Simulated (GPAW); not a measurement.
Runs of GPAW 26.7.0 on WO3. The structure is tetragonal, space group P4/nmm (No. 129). The conventional cell has a = 5.303 Å, b = 5.303 Å, c = 3.935 Å, α = 90.00°, β = 90.00°, γ = 90.00°. W (site symmetry 4mm) has 5 O at 1.73 to 1.89 Å as nearest neighbours. O (site symmetry 4mm) has 1 W at 1.73 Å as nearest neighbours. O (site symmetry 2/m) has 2 W at 1.89 Å as nearest neighbours. 

```tsv
task	level	potentials or basis	cell	band path	band points	gap on the mesh (eV)	pressure (GPa)	largest force (eV/Å)
band structure	LDA	the program's PAW data sets (release 1.2.1) made for this functional, pw	as given	GXMGZRAZ,XR,MA	80	(b)	-5.1	0.06
band structure	PBEsol	PAW data sets generated in the run's folder for this functional, pw	as given	GXMGZRAZ,XR,MA	80	(c)	(a)	0.53
band structure	PBE	GPAW PAW data sets (gpaw-data 1.2.1), pw	as given	GXMGZRAZ,XR,MA	80	0.61	7.3	0.91
single point	PBE	GPAW PAW data sets (gpaw-data 1.2.1), pw	as given	-	-	0.61	7.3	0.91
single point	PBE	GPAW PAW data sets (gpaw-data 1.2.1), pw	strain = -0.02	-	-	0.64	12.7	0.98
```

Alike in all rows: no spin polarisation; k mesh 4 × 4 × 5; cutoff (eV) 800; smearing fermi-dirac 0.05 eV.

Problem. Estimate the missing entries.

Solution. (a) 1.4; (b) 0.49; (c) 0.52.

Caveats: spin-orbit coupling is left out, which moves the levels of the heavy elements; the cell was measured hot, at 1200 K; the density grid can change from cell to cell, which puts small steps into energies and stress (some runs); an odd mesh through Γ misses points on the zone boundary, where band edges often lie (some runs).

A k mesh can miss the band edges, and the runs leave out spin-orbit coupling on W.

Wall time of the runs with 8 atoms in the input: PBE single point (2 runs), 1.7 to 2.8 min each; LDA band structure, 6.3 min; PBE band structure, 6.4 min; PBEsol band structure, 6.4 min. They ran on one thread of Arm Neoverse V2. Each time covers all that its run computed. The hosts were shared, so the times are rough.
